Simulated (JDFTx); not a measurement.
Crystal: TaRu.

```
Ta Ru
1.0
     3.18700    0.00000    0.00000
     0.00000    3.18700    0.00000
     0.00000    0.00000    3.18700
Ta Ru
1 1
Direct
  0.50000 0.50000 0.50000
  0.00000 0.00000 0.00000
```

* Program: JDFTx 1.7.0 (patched build)
* Task: single point
* Functional: PBEsol
* Potentials or basis: PseudoDojo-SR-PBEsol-0.4.1-standard with smoothed tails
* Cutoff: 1143 eV
* Density cutoff: 9143 eV
* k mesh: 8 × 8 × 8
* Occupations: fermi-dirac, width 0.05 eV
* Spin: no spin polarisation

On this cell: pressure -10.5 GPa; largest force zero by symmetry; band gap on the k mesh none (metal or under the smearing width).

The same run follows on a disturbed copy (atoms moved at random, drawn with an rms of 0.05 Å):

```
Ta Ru
1.0
     3.18700    0.00000    0.00000
     0.00000    3.18700    0.00000
     0.00000    0.00000    3.18700
Ta Ru
1 1
Direct
  0.48425 0.49952 0.50697
  0.99765 0.98340 0.00617
```

**Question.** What does the disturbed cell give?

**Answer.** The energy (extrapolated to zero smearing) moves by +3.7 meV/atom; pressure -10.2 GPa; largest force 0.231 eV/Å; band gap on the k mesh none (metal or under the smearing width).

Forces in eV/Å, atoms in the order of the input:
```
Ta   0.149 -0.176 -0.009
Ru  -0.149  0.176  0.010
```

Stress tensor (GPa, compression positive):
```
-10.27  -0.11   0.00
 -0.11 -10.39   0.01
  0.00   0.01 -10.01
```

Time and hardware: of two timed runs behind this (PBEsol single point; inputs of 2 atoms), the shorter needed 48 s of wall time and the longer 5.7 min, on one thread of Intel Xeon 6975P-C (Granite Rapids). Launch command: `jdftx -c 1 -i TaRu.in -o TaRu.out`. The hosts were shared, so the times are rough.
